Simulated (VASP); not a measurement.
Wanted: the native input for a VASP 6.6.1 run.

```yaml
Task: single point
Functional: PBE
Potentials_or_basis: VASP PAW PBE potentials, release 64 (Cr_pv, Na_pv, O)
Cutoff: 520 eV
k_mesh: 10 × 10 × 10
Occupations: gaussian, width 0.029 eV
Spin: collinear spin, ferromagnetic start
Starting_moments: "[3.0, 0.0, 0.0, 0.0] μB"
Further_INCAR_settings: ALGO = Normal; EDIFF = 1e-07; NBANDS = 28
```

The structure of NaCrO2 lies in POSCAR:

```
NaCrO2
1.0
    1.4954021916      0.8633708579      5.2541103959
   -1.4954021916      0.8633708579      5.2541103959
    0.0000000000     -1.7267417157      5.2541103959
Cr Na O
1 1 2
Direct
    0.0000000000      0.0000000000      0.0000000000
    0.5000000000      0.5000000000      0.5000000000
    0.7328037200      0.7328037200      0.7328037200
    0.2671962800      0.2671962800      0.2671962800
```

The cell is a database's computed one.

One way to write it, as run:

INCAR

```
SYSTEM = NaCrO2
PREC = Accurate
ENCUT = 520
EDIFF = 1E-7
ISMEAR = 0
SIGMA = 0.028999999999999998
LREAL = .False.
LASPH = .True.
NELM = 100
ALGO = Normal
ISIF = 2
LWAVE = .False.
LCHARG = .False.
ISPIN = 2
MAGMOM = 3 0 0 0
LORBIT = 11
LMAXMIX = 4
GGA = PE
NBANDS = 28
```

KPOINTS

```
regular mesh
0
Gamma
  10 10 10
  0 0 0
```

Potentials or basis: VASP PAW PBE potentials, release 64 (Cr_pv, Na_pv, O).

Launch:

```bash
$ cat potpaw_PBE.64/Cr_pv/POTCAR potpaw_PBE.64/Na_pv/POTCAR potpaw_PBE.64/O/POTCAR > POTCAR
$ mpirun -np 1 vasp_std > vasp.out
```

Results of the run:

- Pressure: 4.7 GPa
- Band gap on the k mesh: 1.33 eV, indirect (least direct gap 1.56 eV)
- Net moment: 3.00 μB per cell
- Site moments: Cr +2.83; Na -0.00; O +0.01 μB
- Valence electrons inside the program's atomic spheres: Cr 10.71; Na 6.08; O 5.04

Caveat: a cell with one magnetic atom can't hold antiferromagnetic order, which such compounds often take.

Wall time 11 min on 1 thread of Intel(R) Xeon(R) Platinum 8488C (Sapphire Rapids), with other jobs on the host, peak memory 0.45 GiB.
